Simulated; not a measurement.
Cs₃Sb (Fm-3m) from a database of computed structures, relaxed with r2SCAN. It is cubic, Fm-3m (No. 225); conventional cell a = 9.215 Å, 48.90 Å³ an atom. Cs has 4 Cs at 3.99 Å and 4 Sb at 3.99 Å; Cs has 8 Cs at 3.99 Å; Sb has 8 Cs at 3.99 Å.

5 runs of the program on this cell differ in the functional (and in the settings that go with it). Levels are in eV from each run's valence top; v1 is the last filled band, c1 the first empty one.

Run A, mean stress +0.2 GPa (compression positive):
```tsv
point	v4	v3	v2	v1	c1	c2
Γ	-7.90	-0.41	-0.41	-0.41	1.32	1.72
X	-7.60	-0.85	0.00	0.00	1.75	2.06
U	-7.60	-0.67	-0.31	-0.21	2.21	2.32
L	-7.62	-0.80	-0.47	-0.47	3.03	3.32
```

Run B, mean stress 0.0 GPa (compression positive):
```tsv
point	v4	v3	v2	v1	c1	c2
Γ	-7.41	-0.40	-0.40	-0.40	1.28	1.42
X	-7.16	-0.77	0.00	0.00	1.51	1.85
U	-7.15	-0.60	-0.28	-0.20	1.99	2.06
L	-7.18	-0.71	-0.46	-0.46	2.71	2.93
```

Run C, mean stress +0.1 GPa (compression positive):
```tsv
point	v4	v3	v2	v1	c1	c2
Γ	-7.98	-0.42	-0.42	-0.42	1.91	2.37
X	-7.67	-0.89	0.00	0.00	2.39	2.71
U	-7.67	-0.70	-0.33	-0.22	2.86	2.98
L	-7.69	-0.84	-0.50	-0.50	3.71	4.00
```

Run D, mean stress +0.4 GPa (compression positive):
```tsv
point	v4	v3	v2	v1	c1	c2
Γ	-7.23	-0.40	-0.40	-0.40	0.75	1.18
X	-6.98	-0.81	0.00	0.00	1.19	1.49
U	-6.98	-0.64	-0.32	-0.20	1.63	1.74
L	-7.00	-0.77	-0.46	-0.46	2.35	2.63
```

Run E, mean stress -1.4 GPa (compression positive):
```tsv
point	v4	v3	v2	v1	c1	c2
Γ	-7.35	-0.40	-0.40	-0.40	0.51	1.10
X	-7.09	-0.85	0.00	0.00	1.05	1.35
U	-7.09	-0.68	-0.34	-0.21	1.48	1.62
L	-7.12	-0.83	-0.47	-0.47	2.20	2.52
```

Question: Match the runs to LDA, PBE, r2SCAN, HSE06, PBE0.

Answer: A is HSE06, B is r2SCAN, C is PBE0, D is PBE, E is LDA. In order of the gap: LDA 0.51, PBE 0.75, r2SCAN 1.28, HSE06 1.32, PBE0 1.91 eV.

The values are computed, spin-unpolarised, and not measurements.

No spin-orbit coupling is included; it can move band edges with weight on the heavy atoms by tenths of an eV.

The stress of a hybrid is loosely converged in these runs.

The meshes of the hybrids are coarse, so their gaps aren't converged to the digits shown.

Wall times with 4 atoms in the input: LDA single point, 2.6 s; PBE band structure, 4.6 s; PBE relaxation, 5 s; r2SCAN single point, 5.6 s; r2SCAN relaxation, 13 s; HSE06 single point, 2.4 min; PBE0 single point, 2.4 min. They ran on 2 threads of Intel Xeon Platinum 8488C (Sapphire Rapids). Launch command: `dft run input.yaml --threads 2 --pin off --max-ram 2211MiB --backend cpu --events-out ev --progress --plain --runs-dir out`. Each time covers all that its run computed. The hosts were shared with other jobs. The program was a development build.
